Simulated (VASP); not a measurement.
## MnB2: single point with PBE

MnB2:

```
Mn B
1.0
     3.00700    0.00000    0.00000
    -1.50350    2.60414    0.00000
     0.00000    0.00000    3.03700
Mn B
1 2
Direct
  0.00000 0.00000 0.00000
  0.66667 0.33333 0.50000
  0.33333 0.66667 0.50000
```

```yaml
Program: VASP 6.6.1
Task: single point
Functional: PBE
Potentials_or_basis: VASP PAW PBE potentials, release 64 (Mn_pv, B)
Cutoff: 520 eV
k_mesh: 10 × 10 × 9
Occupations: fermi-dirac, width 0.05 eV
Spin: collinear spin, ferromagnetic start
Starting_moments: "[4.0, 0.0, 0.0] μB"
```

```json
{"Pressure": "-10.5 GPa", "Band gap on the k mesh": "none (metal or under the smearing width)", "Net moment": "1.92 μB per cell", "Site moments": "Mn +1.94; B -0.01 μB", "Valence electrons inside the program's atomic spheres": "Mn 11.82; B 1.97"}
```

Stress tensor (GPa, compression positive):
```
 -8.89   0.00   0.00
  0.00  -8.89   0.00
  0.00   0.00 -13.65
```

Levels at points of the mesh, in eV from the Fermi level:
Spin up:
```
           k point  band 8  band 9  band 10  band 11  band 12  band 13
(0.00, 0.00, 0.00)   -2.51   -1.38    -1.38     1.43     1.43     4.86
(0.50, 0.00, 0.00)   -4.11   -1.65    -1.20    -0.81     3.58     4.86
```
Spin down:
```csv
k point,band 6,band 7,band 8,band 9,band 10,band 11,band 12,band 13
"(0.00, 0.00, 0.00)",-3.33,-2.56,-2.33,-0.05,-0.05,2.62,2.62,4.96
"(0.50, 0.00, 0.00)",-4.09,-3.45,-2.67,-0.37,0.89,1.46,3.49,5.47
```

It took 43 s on 1 thread of AMD EPYC 9R45 (Zen 5), on a shared host, peak memory 0.14 GiB.

Caveat: a cell with one magnetic atom can't hold antiferromagnetic order, which such compounds often take.
